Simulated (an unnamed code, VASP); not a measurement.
# Al2O3: VASP beside the unnamed code

```xyz
5
Lattice="2.8843 0.0000 0.0000 -1.4422 2.4979 0.0000 0.0000 0.0000 9.3368" Properties=species:S:1:pos:R:3 pbc="T T T"
Al    0.0000    0.0000    7.9363
Al    0.0000    0.0000    1.4004
O     0.0000    1.6653    7.2610
O     1.4422    0.8326    0.0000
O     0.0000    1.6653    2.0757
```

Measurements of this composition are mostly on another form, of space group No. 167.

Alike in both runs: task relaxation of cell and atoms; functional PBE; dispersion D3(BJ); k mesh 8 × 8 × 3; occupations fermi-dirac, width 0.05 eV; no spin polarisation.

|  | VASP | unnamed code |
| --- | --- | --- |
| version | VASP 6.6.1 | unnamed code |
| potentials or method | VASP PAW PBE potentials, release 64 (Al, O) | unnamed-code PAW |
| plane-wave cutoff (eV) | 600 | 420 |
| valence electrons in the cell | 24 | 24 |

```tsv
	VASP	unnamed code	unnamed code less VASP
gap on the k mesh at the Fermi level, each at its own relaxed structure (eV)	4.56	4.58	+0.019
relaxed volume (Å³/atom)	10.36	10.39	+0.028
relaxed cell length with the largest relative difference (Å)	7.277	7.298	+0.0207
energy change over the relaxation (meV/atom)	-25	-20	+5.5
```

Caveats: the volume moved by over 15 %; an odd mesh through Γ misses points on the zone boundary, where band edges often lie (VASP); odd divisions of the mesh miss points on the zone boundary, where band edges often lie, so the gap on the mesh can be too wide (unnamed code); the plane-wave basis is chosen anew once the cell has moved, so the energies of steps on either side of that aren't comparable (unnamed code); the pressure holds a Pulay correction of +0.7 GPa for the finite cutoff (unnamed code). As with any semilocal functional, this PBE gap is likely too small.

Run times:

- unnamed code: 29 s of wall time on 2 threads of an Arm Neoverse V2, started by `dft run input.yaml --threads 2 --pin off --max-ram 5632MiB --backend cpu --events-out ev --progress --plain --runs-dir out`.

Each run was timed once on a host shared with other jobs, which can slow it. The unnamed code's time covers its whole relaxation, of 21 steps. The unnamed code was a development build.
